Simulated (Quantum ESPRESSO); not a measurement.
## LaZn under changes of volume

One of the cells (26.367 Å³/atom); the others are scaled copies at fixed shape and fractional positions:

```
La Zn
1.0
     3.75000    0.00000    0.00000
     0.00000    3.75000    0.00000
     0.00000    0.00000    3.75000
La Zn
1 1
Direct
  0.50000 0.50000 0.50000
  0.00000 0.00000 0.00000
```

```yaml
Program: Quantum ESPRESSO 7.5
Functional: PBE
Potentials_or_basis: SSSP 1.3 efficiency PBE
Cutoff: 748 eV
Density_cutoff: 5987 eV
k_mesh: 7 × 7 × 7
Occupations: fermi-dirac, width 0.05 eV
Spin: no spin polarisation
```

```csv
volume (Å³/atom),energy over the lowest point (meV/atom),pressure (GPa)
24.785,25.56,4.3
25.313,13.42,3.0
25.840,5.36,1.8
26.367,1.00,0.8
26.895,0.00,-0.2
27.422,?,?
27.949,6.80,-1.9
```

Problem. What does the run at 27.422 Å³/atom give?

Solution. Energy over the lowest point 2.02 meV/atom; pressure -1.1 GPa.

Worked out: A Birch-Murnaghan fit of order 3 (a polynomial in V^(-2/3)) to the other rows has its minimum at 26.80 Å³/atom with B0 = V·E''(V) = 48 GPa and B' = 4.0. It gives 2.02 meV/atom at 27.422 Å³/atom, against the run's 2.02, and -dE/dV = -1.0 GPa, against -1.1.

Energies are extrapolated to zero smearing.

Timing: 7 timed runs behind this (PBE single point; inputs of 2 atoms) needed 42 to 54 s of wall time each (median 48 s), on one thread of Arm Neoverse V2. Launch command: `OMP_NUM_THREADS=1 pw.x -in pw.in > pw.out`. The hosts were shared with other jobs, which can slow a run.
